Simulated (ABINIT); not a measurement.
# AgCl (Chlorargyrite) (Fm-3m) in ABINIT: equation of state

How stiff is AgCl (Chlorargyrite) in PBE, and what volume does it want? The cell is scaled to several volumes.

Program: ABINIT 10.8.3 (patched build). These are calculated values, not measurements. Logs are shortened: lines on timing, memory, paths and dates and some standing lists are left out, and cuts for length are marked. The log counts tension as positive stress, the text compression.

## Step 1: Starting point

Symmetry: Fm-3m, No. 225, cubic system. The conventional cell has a = 5.470 Å, b = 5.470 Å, c = 5.470 Å, α = 90.00°, β = 90.00°, γ = 90.00°. Around Ag (site symmetry m-3m) lie 6 Cl at 2.73 Å. Around Cl (site symmetry m-3m) lie 6 Ag at 2.73 Å.

## Step 2: Equation of state, PBE

Input file run.abi:

```
ndtset 7
getwfk -1
scalecart1 3*0.9795861087
scalecart2 3*0.9864848297
scalecart3 3*0.9932883884
scalecart4 3*1.0000000000
scalecart5 3*1.0066227096
scalecart6 3*1.0131594038
scalecart7 3*1.0196128224

pp_dirpath "./"
pseudos "Ag.GGA_PBE-JTH.xml, Cl.GGA_PBE-JTH.xml"

acell 3*1.0
rprim
     0.0000000000     5.1684009509     5.1684009509
     5.1684009509     0.0000000000     5.1684009509
     5.1684009509     5.1684009509     0.0000000000
ntypat 2
znucl 47 17
natom 2
typat 1 2
xred
     0.0000000000     0.0000000000     0.0000000000
     0.5000000000     0.5000000000     0.5000000000

ecut 25.0
pawecutdg 47.0

kptopt 1
ngkpt 8 8 8
nshiftk 1
shiftk 0.0 0.0 0.0

ixc 11

nband 13
occopt 3
tsmear 0.05 eV

nstep 100
tolvrs 1.0e-9

iomode 3
prtwf 1
prtden 0
prteig 0
prtebands 0
enunit 1
```

Potentials or basis: JTH PAW PBE v2.0.

Started as:

```sh
$ abinit run.abi > log 2>&1
```

run.abo:

```text
.Version 10.8.3 of ABINIT
 DATASET    1 : space group Fm -3 m (#225); Bravais cF (face-center cubic)
================================================================================
 Values of the parameters that define the memory need for DATASET  1.
     intxc =       0    ionmov =       0      iscf =      17    lmnmax =      18
     lnmax =       6     mgfft =      36  mpssoang =       3    mqgrid =    3001
     natom =       2  nloc_mem =       2    nspden =       1   nspinor =       1
    nsppol =       1      nsym =      48    n1xccc =       1    ntypat =       2
    occopt =       3   xclevel =       2
       mpw =        1565          nfft =       46656          nkpt =          29
 PAW method is used; the additional fine FFT grid is defined by:
   mgfftf=        48    nfftf =    110592
================================================================================
================================================================================
[... 71 lines left out ...]
 DATASET    7 : space group Fm -3 m (#225); Bravais cF (face-center cubic)
================================================================================
 Values of the parameters that define the memory need for DATASET  7.
     intxc =       0    ionmov =       0      iscf =      17    lmnmax =      18
     lnmax =       6     mgfft =      36  mpssoang =       3    mqgrid =    3001
     natom =       2  nloc_mem =       2    nspden =       1   nspinor =       1
    nsppol =       1      nsym =      48    n1xccc =       1    ntypat =       2
    occopt =       3   xclevel =       2
       mpw =        1768          nfft =       46656          nkpt =          29
 PAW method is used; the additional fine FFT grid is defined by:
   mgfftf=        48    nfftf =    110592
================================================================================
================================================================================

--------------------------------------------------------------------------------
------------- Echo of variables that govern the present computation ------------
--------------------------------------------------------------------------------
 -outvars: echo values of preprocessed input variables --------
            acell      1.0000000000E+00  1.0000000000E+00  1.0000000000E+00 Bohr
              amu      1.07868200E+02  3.54527000E+01
             ecut      2.50000000E+01 Hartree
           enunit           1
           getwfk          -1
              ixc          11
           jdtset        1    2    3    4    5    6    7
         kptrlatt        8    0    0      0    8    0      0    0    8
          kptrlen1     5.72801043E+01
          kptrlen2     5.76834986E+01
          kptrlen3     5.80813285E+01
          kptrlen4     5.84737818E+01
          kptrlen5     5.88610366E+01
          kptrlen6     5.92432619E+01
          kptrlen7     5.96206177E+01
            natom           2
            nband          13
[... 70 lines left out ...]

================================================================================

 chkinp: Checking input parameters for consistency, jdtset=   1.

 chkinp: Checking input parameters for consistency, jdtset=   2.
[... 46 lines left out ...]
 getcut: wavevector=  0.0000  0.0000  0.0000  ngfft=  48  48  48
         ecut(hartree)=     47.000   => boxcut(ratio)=   2.17227

--- Pseudopotential description ------------------------------------------------
- pspini: atom type   1  psp file is ./Ag.GGA_PBE-JTH.xml
 Pseudopotential format is: paw10
 basis_size (lnmax)=  6 (lmn_size= 18), orbitals=   0   0   1   1   2   2
 Spheres core radius: rc_sph= 2.51516130
 Shapefunction is BESSEL type: shapef(r,l)=aa(1,l)*jl(q(1,l)*r)+aa(2,l)*jl(q(2,l)*r)
 Radius for shape functions =  2.20290272
 Compensation charge density is not taken into account in XC energy/potential

- pspini: atom type   2  psp file is ./Cl.GGA_PBE-JTH.xml
 Pseudopotential format is: paw10
 basis_size (lnmax)=  4 (lmn_size=  8), orbitals=   0   0   1   1
 Spheres core radius: rc_sph= 1.80364889
 Shapefunction is SIN type: shapef(r)=[sin(pi*r/rshp)/(pi*r/rshp)]**2
 Radius for shape functions =  1.25423680
 Compensation charge density is not taken into account in XC energy/potential

   8.12577831E+02                                ecore*ucvol(ha*bohr**3)
--------------------------------------------------------------------------------

[... 1240 lines left out ...]
-Cartesian components of stress tensor (GPa)         [Pressure=  8.3511E-01 GPa]
- sigma(1 1)= -8.35108428E-01  sigma(3 2)=  0.00000000E+00
- sigma(2 2)= -8.35108428E-01  sigma(3 1)=  0.00000000E+00
- sigma(3 3)= -8.35108428E-01  sigma(2 1)=  0.00000000E+00

== END DATASET(S) ==============================================================
================================================================================

 -outvars: echo values of variables after computation  --------
            acell      1.0000000000E+00  1.0000000000E+00  1.0000000000E+00 Bohr
           etotal1    -5.3371308938E+01
           etotal2    -5.3372740878E+01
           etotal3    -5.3373874790E+01
           etotal4    -5.3374741913E+01
           etotal5    -5.3375371204E+01
           etotal6    -5.3375799624E+01
           etotal7    -5.3376048196E+01
            fcart1    -0.0000000000E+00 -0.0000000000E+00 -0.0000000000E+00
                      -0.0000000000E+00 -0.0000000000E+00 -0.0000000000E+00
            fcart2    -0.0000000000E+00 -0.0000000000E+00 -0.0000000000E+00
                      -0.0000000000E+00 -0.0000000000E+00 -0.0000000000E+00
            fcart3    -0.0000000000E+00 -0.0000000000E+00 -0.0000000000E+00
                      -0.0000000000E+00 -0.0000000000E+00 -0.0000000000E+00
            fcart4    -0.0000000000E+00 -0.0000000000E+00 -0.0000000000E+00
                      -0.0000000000E+00 -0.0000000000E+00 -0.0000000000E+00
            fcart5    -0.0000000000E+00 -0.0000000000E+00 -0.0000000000E+00
                      -0.0000000000E+00 -0.0000000000E+00 -0.0000000000E+00
[... 38 lines left out ...]
                       0.0000000000E+00  0.0000000000E+00  0.0000000000E+00
           xangst1     0.0000000000E+00  0.0000000000E+00  0.0000000000E+00
                       2.6791680055E+00  2.6791680055E+00  2.6791680055E+00
           xangst2     0.0000000000E+00  0.0000000000E+00  0.0000000000E+00
                       2.6980360074E+00  2.6980360074E+00  2.6980360074E+00
           xangst3     0.0000000000E+00  0.0000000000E+00  0.0000000000E+00
                       2.7166437405E+00  2.7166437405E+00  2.7166437405E+00
           xangst4     0.0000000000E+00  0.0000000000E+00  0.0000000000E+00
                       2.7349999982E+00  2.7349999982E+00  2.7349999982E+00
           xangst5     0.0000000000E+00  0.0000000000E+00  0.0000000000E+00
                       2.7531131089E+00  2.7531131089E+00  2.7531131089E+00
           xangst6     0.0000000000E+00  0.0000000000E+00  0.0000000000E+00
                       2.7709909675E+00  2.7709909675E+00  2.7709909675E+00
           xangst7     0.0000000000E+00  0.0000000000E+00  0.0000000000E+00
                       2.7886410674E+00  2.7886410674E+00  2.7886410674E+00
             xred      0.0000000000E+00  0.0000000000E+00  0.0000000000E+00
                       5.0000000000E-01  5.0000000000E-01  5.0000000000E-01
 Calculation completed.
```

It took 2.4 min on 1 thread of Arm Neoverse V1, shared host; peak memory 0.17 GiB.

Results:

| Property | Result |
| --- | --- |
| Equilibrium volume | 22.15 Å³/atom (rough: see the caveat) |
| Bulk modulus | 39 GPa (rough) |

Energy against volume, from the lowest point:
```tsv
volume (Å³/atom)	energy (meV/atom)
19.231	64.48
19.640	45.00
20.049	29.57
20.458	17.77
20.868	9.21
21.277	3.38
21.686	0.00
```

Caveat: pressures at fixed basis lie under the slope of the energies; the minimum lies near or beyond the end of the volumes run.
